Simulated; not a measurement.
# ZrSi: further runs on a relaxed guess

This session takes a relaxed cell of ZrSi and sets out to compute bands, density of states and charges, tighten the relaxation, compute its phonons and repeat the electronic structure at other levels of theory.

Method: DFT PBE, scalar-relativistic, plane waves, PAW, unless a step names another level.

## (1) The structure to begin with

The structure is orthorhombic, space group Cmcm (No. 63). The conventional cell has a = 3.771 Å, b = 9.958 Å, c = 3.773 Å, α = 90.00°, β = 90.00°, γ = 90.00°. Zr (site symmetry m2m) is surrounded by 7 Si at 2.75 to 2.92 Å. Si (site symmetry m2m) has 2 Si at 2.45 Å and 7 Zr at 2.75 to 2.92 Å as nearest neighbours.

Coordinates:

```
Zr Si
1.0
     1.88564   -4.97894    0.00000
     1.88564    4.97894    0.00000
     0.00000    0.00000    3.77269
Zr Si
2 2
Direct
  0.85490 0.14510 0.25000
  0.14510 0.85490 0.75000
  0.57853 0.42147 0.25000
  0.42147 0.57853 0.75000
```

At a tolerance of 0.05 Å it has space group Cmcm (No. 63); it has 17.71 Å³/atom, an uncorrected energy of -0.95 eV/atom over the elements.

## (2) Electronic structure at the relaxed geometry

The input, input.yaml:

```yaml
crystal:
  lattice:
    - [1.885639949, -4.9789449834, 0.0]
    - [1.885639949, 4.9789449834, 0.0]
    - [0.0, 0.0, 3.7726850522]
  atoms:
    - { symbol: Zr, position: [0.8548956626, 0.1451043374, 0.25] }
    - { symbol: Zr, position: [0.1451043374, 0.8548956626, 0.75] }
    - { symbol: Si, position: [0.5785317538, 0.4214682462, 0.25] }
    - { symbol: Si, position: [0.4214682462, 0.5785317538, 0.75] }
basis:
  ecutwfc: 420
kpoints:
  mp_grid: { grid: [14, 14, 12] }
  band_path:
    path:
      - [[0.0, 0.0, 0.0], [-0.5, 0.5, 0.0], [-0.28585774, 0.71414226, 0.0]]
      - [[0.28585774, 0.28585774, 0.0], [0.0, 0.0, 0.0], [0.0, 0.0, 0.5], [0.28585774, 0.28585774, 0.5]]
      - [[-0.28585774, 0.71414226, 0.5], [-0.5, 0.5, 0.5], [-0.5, 0.5, 0.0]]
      - [[0.0, 0.0, 0.0], [0.0, 0.5, 0.0], [0.0, 0.5, 0.5], [0.0, 0.0, 0.5], [-0.5, 0.5, 0.5]]
    npoints: 14
hamiltonian:
  xc: pbe
scf:
  occupations: { method: gaussian, width: 0.1 }
  n_extra_bands: 10
output:
  forces: true
  stress: true
  eigenvalues: true
  populations: true
  dos: { projected: true, de: 0.02, nscf_kmesh: { grid: [17, 17, 15] } }
  bader: true
  write_density: true
  write_potential: true
  elf: true
  volumetric_format: npy
```

Launch:

```sh
> dft run input.yaml --threads 1 --pin off --max-ram 2560MiB --backend cpu --events-out ev --progress --plain --runs-dir out
```

Output:

```text
Warning: RAYON_NUM_THREADS=1 ignored (pool sized by the plan → 1); use --threads N
scf.n_extra_bands = 10 over 16 filled bands (N_el = 32.0): the run solves 26 bands
Engine: dft, x86_64-unknown-linux-gnu
Pseudopotentials: kind: paw
Pseudopotential: Zr, paw, valence charge 12, recommended cutoff 420 eV (normal), Zr.paw
Pseudopotential: Si, paw, valence charge 4, recommended cutoff 420 eV (normal), Si.paw
Functional definition: PBE
  parameter kappa = 0.804
  parameter beta = 0.06672455060314922
  exchange = pbe_x(kappa = kappa, mu = beta*pi^2/3)
  correlation = pbe_c(beta = beta)
Crystal: 4 atoms, lattice volume = 70.840 Å³
Basis set: ecut = 420 eV, 1363 PW (Γ), exchange–correlation on 72×72×54 points (8 copies of the dense FFT grid, shifted against one another)
Bands: 26, of which v1, the nominal top of the filled ones, is band 16 counted from 1 (15 counted from 0)
Symmetry: 8 space group operations
Space group: Cmcm (ITA 63), of the structure as read, at distance tolerance 4.1e-5 Å
k-points: 399 of 2352
Non-local potential: Zr, projectors of the file, l = 0: 3, l = 1: 2, l = 2: 2, l = 3: 2
Non-local potential: Si, projectors of the file, l = 0: 2, l = 1: 2, l = 2: 2
PAW form: soft (Blöchl's): semilocal exchange-correlation on the pseudo side does not see the compensation charge
PAW one-centre angular grid: Zr, 590 points (default); XC on 64 Gauss nodes
PAW one-centre angular grid: Si, 110 points (default); XC on 64 Gauss nodes
Initial density: superposition of atomic densities (neutral atoms: chi_scale 0, normalization atom), corrected by the library's trained network
Initial wavefunctions: pseudopotential atomic-orbital guess
Functional: x = pbe(κ = 0.804, μ = 0.2195149727645171), c = pbe(β = 0.06672455060314922)
SCF iter   1: F=—  HF=-9643.081266 eV  |F-HF|=—  |Δ(HF+E_count)|=         —  Δρ=2.56e-3  dr2=1.14e-2  ethr=1.77e-3  ⟨swp⟩=5.6  Hψ=50478  notcnv=0  defer=22
preconditioner: auto → Kerker (q_TF=auto, 2.390 Å⁻¹)  [metal: Δε(μ)=0.017 eV  Ē_g=7.571 eV  σ=0.100 eV  W_gap=0.10  n_scr=12 (ndim 8)  ℏωp=17.6 eV  f_vac=0.000  D(μ)=1.04/eV (n_scr^D=2)]
SCF iter   2: F=—  HF=-9643.079599 eV  |F-HF|=—  |Δ(HF+E_count)|=   1.67e-3  Δρ=1.49e-3  dr2=3.69e-3  ethr=3.57e-5  ⟨swp⟩=1.0  Hψ=13566  notcnv=0  defer=40
SCF iter   3: F=—  HF=-9643.078851 eV  |F-HF|=—  |Δ(HF+E_count)|=   7.48e-4  Δρ=2.55e-4  dr2=1.19e-4  ethr=1.15e-5  ⟨swp⟩=2.0  Hψ=11387  notcnv=0  defer=40
SCF iter   4: F=—  HF=-9643.078820 eV  |F-HF|=—  |Δ(HF+E_count)|=   3.04e-5  Δρ=5.11e-5  dr2=1.28e-6  ethr=3.70e-7  ⟨swp⟩=2.0  Hψ=11969  notcnv=0  defer=40
SCF iter   5: F=—  HF=-9643.078829 eV  |F-HF|=—  |Δ(HF+E_count)|=   8.90e-6  Δρ=1.04e-5  dr2=9.55e-8  ethr=4.02e-9  ⟨swp⟩=2.0  Hψ=15412  notcnv=0  defer=40
SCF iter   6: F=-9643.078829 eV  HF=-9643.078829 eV  |F-HF|=2.84e-10  |Δ(HF+E_count)|=   1.37e-8  Δρ=1.76e-6  dr2=1.93e-9  ethr=2.99e-10  ⟨swp⟩=9.7  Hψ=62535  notcnv=0
SCF 1 converged in 6 iterations: F = -9643.078829 eV  dr2 = 1.93e-9
NSCF: frozen V_eff on 158 k-points
NSCF: frozen V_eff on 648 k-points
SCF converged after 6 iterations
Free energy (F): -9643.078829 eV
Harris-Foulkes:  -9643.078829 eV  (|F-HF|=2.84e-10)
Internal energy: -9643.073636 eV  (E = F + TS)
E sigma→0 (E₀):  -9643.076232 eV
Entropy (-TS):   -0.005193 eV (-1.298 meV/atom)
Fermi energy:    13.547675 eV
--- Per-component energies (eV) ---
  E_band       = -148.511478
  E_kinetic    = 752.754442
  E_local      = -1343.026306  (includes V_loc(G=0)·N_el)
  E_nonlocal   = 210.329195
  E_hartree    = 438.926308
  E_xc         = -437.822261
  E_vxc        = -480.986162  (∫ρ·V_xc dr)
  E_paw        = -6933.477220  (= ΣΔE_a)
  E_vpaw       = -165.435995  (= ΣTr[D̂ρ^β])
  E_aug_tail   = 0.000063  (compensation charges beyond the density's cutoff)
  E_ewald      = -2330.757856
  E_smearing   = -0.005193  (= −TS)
  E_closure    = 0.000000  (closes the sum)
  Σ components = -9643.078829   (vs F -9643.078829, Δ=0.00e0)
--- Forces (eV/Å), atoms counted from 1 ---
  atom   1  Zr     0.00000000    -0.00192192    -0.00000000
  atom   2  Zr    -0.00000000     0.00192192     0.00000000
  atom   3  Si     0.00000000    -0.00575198     0.00000000
  atom   4  Si    -0.00000000     0.00575198    -0.00000000
  max |Σ_I F_I| component: 1.18e-16 eV/Å
--- Stress (GPa, compression-positive) ---
       -0.030287      -0.000000       0.000000
       -0.000000      -0.003644      -0.000000
        0.000000      -0.000000      -0.046575
  P = ⅓ Tr σ = -0.0268 GPa (-0.268 kbar)
--- Band table (eV; the first three rows and the last of 399) ---
  k-point 0: bands = ["-35.2092", "-35.1395", "-13.4619", "-13.3162", "-13.2901", "-13.1782", "-13.1012", "-13.0752", "2.1694", "6.6379", "10.1569", "10.9842", "10.9881", "11.1073", "12.7818", "13.9999", "14.0209", "14.6600", "15.0006", "15.5525", "15.8122", "16.8643", "17.0347", "18.2207", "19.5071", "19.6548"]
  k-point 1: bands = ["-35.2076", "-35.1402", "-13.4550", "-13.3223", "-13.2873", "-13.1791", "-13.1138", "-13.0802", "2.2477", "6.6693", "10.2053", "10.2153", "11.0691", "11.6395", "12.6707", "13.5349", "13.9708", "14.7251", "15.3490", "15.4640", "15.9266", "17.1321", "17.3141", "18.2534", "18.8772", "19.6704"]
  k-point 2: bands = ["-35.2029", "-35.1425", "-13.4351", "-13.3380", "-13.2792", "-13.1822", "-13.1483", "-13.0952", "2.4795", "6.7171", "9.4262", "10.3786", "10.9742", "12.0936", "12.3345", "12.8160", "13.9325", "14.9116", "15.4135", "15.7398", "16.1223", "17.7326", "18.1193", "18.3365", "18.3597", "19.6372"]
  k-point 398: bands = ["-35.1677", "-35.1677", "-13.5083", "-13.5083", "-13.2210", "-13.2210", "-13.0912", "-13.0912", "5.0404", "5.0404", "8.7639", "8.7639", "11.6026", "11.6026", "12.3280", "12.3280", "14.1544", "14.1544", "14.9951", "14.9951", "16.5288", "16.5288", "19.3112", "19.3112", "21.1094", "21.1094"]
--- Löwdin populations: 4 sites ---
  site symbol       q [e]
     0     Zr     11.7331
     1     Zr     11.7331
     2     Si      4.1488
     3     Si      4.1488
  spilling = 0.007377 (of n_electrons = 32.000000)
--- Bader charges: 4 sites ---
  site symbol  charge [e]  shift [e]
     0     Zr      1.2088     0.0001
     1     Zr      1.2087     0.0001
     2     Si     -1.2088     0.0001
     3     Si     -1.2087     0.0001
  estimated error of the sums over rays = 6.8e-4 e
```

Run time: 53 s. Hardware: 1 thread of AMD EPYC 9R45 (Zen 5), shared host; peak memory 1.1 GiB.

By site:

| atom | Löwdin electrons | Bader charge (e) | Bader volume (Å³) |
| --- | --- | --- | --- |
| Zr1 | 11.73 | +1.21 | 15.7 |
| Zr2 | 11.73 | +1.21 | 15.7 |
| Si3 | 4.15 | -1.21 | 19.8 |
| Si4 | 4.15 | -1.21 | 19.8 |

The Löwdin counts miss 0.24 of the 32 electrons, which the atomic orbitals do not span, so they are no charges.

bands.tsv at the labelled points (eV, zero at the Fermi level; the bands nearest the Fermi level):

```tsv
point	band 13	band 14	band 15	band 16	band 17	band 18	band 19	band 20
Γ	-2.56	-2.44	-0.77	0.45	0.47	1.11	1.45	2.00
Y	-2.26	-2.12	-1.79	0.43	1.07	1.17	1.40	2.05
C0	-3.22	-2.46	-1.07	-0.45	0.20	0.77	1.40	2.36
Σ0	-3.22	-2.46	-1.07	-0.45	0.20	0.77	1.40	2.36
Γ	-2.56	-2.44	-0.77	0.45	0.47	1.11	1.45	2.00
Z	-2.59	-2.59	-2.00	-2.00	2.64	2.64	2.85	2.85
A0	-2.88	-2.88	-1.29	-1.29	1.74	1.74	3.23	3.23
E0	-2.88	-2.88	-1.29	-1.29	1.74	1.74	3.23	3.23
T	-1.95	-1.95	-1.22	-1.22	0.61	0.61	1.45	1.45
Y	-2.26	-2.12	-1.79	0.43	1.07	1.17	1.40	2.05
Γ	-2.56	-2.44	-0.77	0.45	0.47	1.11	1.45	2.00
S	-3.51	-2.56	-1.31	-0.45	0.51	0.96	2.21	2.35
R	-3.16	-3.16	-1.34	-1.34	2.45	2.45	3.30	3.30
Z	-2.59	-2.59	-2.00	-2.00	2.64	2.64	2.85	2.85
T	-1.95	-1.95	-1.22	-1.22	0.61	0.61	1.45	1.45
```

Counts of states by energy window (eV from the Fermi level), total and by projection:

| from | to | total | Zr 5s | Zr 4d | Si 3s | Si 3p |
| --- | --- | --- | --- | --- | --- | --- |
| -8 | -7 | 0.75 | 0.05 | 0.16 | 0.36 | 0.15 |
| -7 | -6 | 0.88 | 0.08 | 0.21 | 0.38 | 0.18 |
| -6 | -5 | 0.43 | 0.06 | 0.08 | 0.05 | 0.22 |
| -5 | -4 | 1.68 | 0.17 | 0.39 | 0.09 | 0.96 |
| -4 | -3 | 2.59 | 0.12 | 0.82 | 0.09 | 1.49 |
| -3 | -2 | 3.09 | 0.06 | 1.36 | 0.05 | 1.53 |
| -2 | -1 | 2.71 | 0.06 | 2.01 | 0.02 | 0.51 |
| -1 | 0 | 1.54 | 0.02 | 1.27 | 0.02 | 0.16 |
| 0 | 1 | 1.94 | 0.02 | 1.49 | 0.04 | 0.27 |
| 1 | 2 | 2.53 | 0.05 | 1.90 | 0.09 | 0.32 |
| 2 | 3 | 4.14 | 0.14 | 3.07 | 0.24 | 0.45 |
| 3 | 4 | 3.34 | 0.20 | 2.14 | 0.33 | 0.47 |

The solved bands begin to run out at 4.3 eV, so nothing above is shown.

A further 18 or so states lie below the table's range.

The maps below are laid out on this run's own conventional cell (a, b, c = 3.771, 9.958, 3.773 Å).

Density in a lattice plane of the grid's cell (edges 9.96 and 3.77 Å, at 0.000 of the third edge), which holds Zr and Si.

Values in e/Å³, 6 rows by 12 columns:
```
0.16 0.15 0.13 0.12 0.14 0.21 0.39 0.16 0.40 0.44 3.93 2.29
0.16 0.15 0.13 0.12 0.14 0.21 0.39 0.16 0.40 0.44 3.93 2.29
0.15 0.33 0.62 0.18 0.26 0.38 0.42 0.38 0.26 0.18 0.62 0.33
0.16 2.29 3.93 0.44 0.40 0.16 0.39 0.21 0.14 0.12 0.13 0.15
0.16 2.29 3.93 0.44 0.40 0.16 0.39 0.21 0.14 0.12 0.13 0.15
0.15 0.33 0.62 0.18 0.26 0.38 0.42 0.38 0.26 0.18 0.62 0.33
```
Columns run along the first of these edges and rows up along the second, over one cell in 12 and 6 even steps from the bottom left corner. Atoms in the plane (fractional): Zr at (0.15, 0.25), Zr at (0.85, 0.75), Si at (0.42, 0.25), Si at (0.58, 0.75).

ELF in the same plane.

Ten even steps from ' ' (0.13) to '@' (0.79):
```
..::..    ..--++++++++##%%==::**@@==..%%@@@@%%  
  ----::::==++==--::--++++  ++--%%==::@@::..@@::
..::..    ..--++++++++##%%==::**@@==..%%@@@@%%  
..    ----  ..++%%@@%%%%@@%%%%@@%%++..  ----    
..  %%@@@@%%..==@@**::==%%##++++++++--..    ..::
  ::@@..::@@::==%%--++  ++++--::--==++==::::----
..  %%@@@@%%..==@@**::==%%##++++++++--..    ..::
..    ----  ..++%%@@%%%%@@%%%%@@%%++..  ----    
```
Columns run along the first of these edges and rows up along the second, over one cell in 24 and 8 even steps from the bottom left corner. Atoms in the plane (fractional): Zr at (0.15, 0.25), Zr at (0.85, 0.75), Si at (0.42, 0.25), Si at (0.58, 0.75).

Both are smooth fields of the valence electrons: close to the nuclei they are not physical.

Outside the cores ELF peaks at 0.80 beside Si, off the lines to its neighbours, 1.0 Å from Si; 0.74 on the Si–Si line, 1.2 Å from Si; 0.46 between the atoms, 2.1 Å from Zr.

## (3) Variant: ecutwfc 58.8 Ry

The input, input.yaml:

```yaml
crystal:
  lattice:
    - [1.885639949, -4.9789449834, 0.0]
    - [1.885639949, 4.9789449834, 0.0]
    - [0.0, 0.0, 3.7726850522]
  atoms:
    - { symbol: Zr, position: [0.8548956626, 0.1451043374, 0.25] }
    - { symbol: Zr, position: [0.1451043374, 0.8548956626, 0.75] }
    - { symbol: Si, position: [0.5785317538, 0.4214682462, 0.25] }
    - { symbol: Si, position: [0.4214682462, 0.5785317538, 0.75] }
basis:
  ecutwfc: "58.8 Ry"
kpoints:
  mp_grid: { grid: [14, 14, 12] }
hamiltonian:
  xc: pbe
scf:
  occupations: { method: gaussian, width: 0.1 }
output:
  forces: true
  eigenvalues: true
  stress: true
```

Launch:

```sh
> dft run input.yaml --threads 1 --pin off --max-ram 2560MiB --backend cpu --events-out ev --progress --plain --runs-dir out
```

Output (excerpt; [...] marks lines left out):

```text
Warning: RAYON_NUM_THREADS=1 ignored (pool sized by the plan → 1); use --threads N
[...]
[... 4 set-up lines as earlier in the session ...]
[...]
Crystal: 4 atoms, lattice volume = 70.840 Å³
[...]
--- Stress (GPa, compression-positive) ---
       -0.035590      -0.000000       0.000000
       -0.000000      -0.009465      -0.000000
        0.000000      -0.000000      -0.051234
  P = ⅓ Tr σ = -0.0321 GPa (-0.321 kbar)
--- Band table (eV; the first three rows and the last of 399) ---
  k-point 0: bands = ["-35.2096", "-35.1399", "-13.4620", "-13.3163", "-13.2902", "-13.1783", "-13.1013", "-13.0753", "2.1693", "6.6379", "10.1567", "10.9841", "10.9880", "11.1072", "12.7817", "13.9997", "14.0207", "14.6599", "15.0005", "15.5523"]
[...]
```

Wall time 23 s (1 thread of AMD EPYC 9R45 (Zen 5), shared host); peak memory 1.3 GiB.

| run | ending | energy change | pressure (GPa) | gap (eV) | force (eV/Å) | cycles | time |
| --- | --- | --- | --- | --- | --- | --- | --- |
| step 2 | converged | 0 | 0.0 | 0.00 | 0.01 | 6 | 53 s |
| variant | converged | -0.4 meV/atom | 0.0 | 0.00 | 0.01 | 6 | 23 s |

Changing the cutoff hardly moves the energy: -0.4 meV/atom.

(Continued in part 2 of 3.)
